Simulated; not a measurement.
Crystal: CuF2.

```
Cu F
1.0
     3.74701    0.00000    0.00000
     0.00000    3.74701    0.00000
     0.00000    0.00000    3.60731
Cu F
1 2
Direct
  0.00000 0.00000 0.00000
  0.00000 0.50000 0.00000
  0.50000 0.00000 0.00000
```

The cell comes from a database or a generator and needn't be the stable form of this composition.

- Program: an electronic-structure code
- Task: single point
- Functional: PBEsol
- Potentials or basis: all-electron LAPW, scalar-relativistic
- Cutoff: 492 eV (chosen from the basis error)
- Basis error allowed: 0.001 eV/atom
- k mesh: 7 × 7 × 7
- Occupations: fermi-dirac, width 0.05 eV
- Spin: no spin polarisation

On this cell: pressure -3.1 GPa; largest force under 0.003 eV/Å; band gap on the k mesh none (metal or under the smearing width).

The same run follows on a disturbed copy (atoms moved at random, drawn with an rms of 0.05 Å):

```xyz
3
Lattice="3.7470 0.0000 0.0000 0.0000 3.7470 0.0000 0.0000 0.0000 3.6073" Properties=species:S:1:pos:R:3 pbc="T T T"
Cu   -0.0174   -0.0698    0.0210
F    -0.0063    1.8676   -0.0461
F     1.8656   -0.0845    0.0014
```

Task: What does the disturbed cell give?

Result: The energy (extrapolated to zero smearing) moves by +13.4 meV/atom; pressure -2.6 GPa; largest force 1.150 eV/Å; band gap on the k mesh none (metal or under the smearing width).

Forces in eV/Å, atoms in the order of the input:
```
Cu   0.156  0.995 -0.082
F   -0.012 -1.150  0.035
F   -0.145  0.155  0.047
```

Stress tensor (GPa, compression positive):
```
-4.42 -0.02  0.01
-0.02 -3.37  0.24
 0.01  0.24 -0.02
```

Caveats: an odd number of electrons without spin polarisation forces a metal; a magnetic or distorted state may lie lower; the run has no spin polarisation; semilocal functionals often make such compounds metallic where correlation or magnetic order opens a gap, which also shifts bond lengths.

Run times: of two timed runs behind this (PBEsol single point; inputs of 3 atoms), the shorter took 11 s of wall time and the longer 89 s, on 2 threads of AMD EPYC 7R43 (Zen 3). Launch command: `dft run input.yaml --threads 2 --pin off --max-ram 8192MiB --backend cpu --events-out ev --progress --plain --runs-dir out`. The hosts were shared, so the times are rough. The program was a development build.
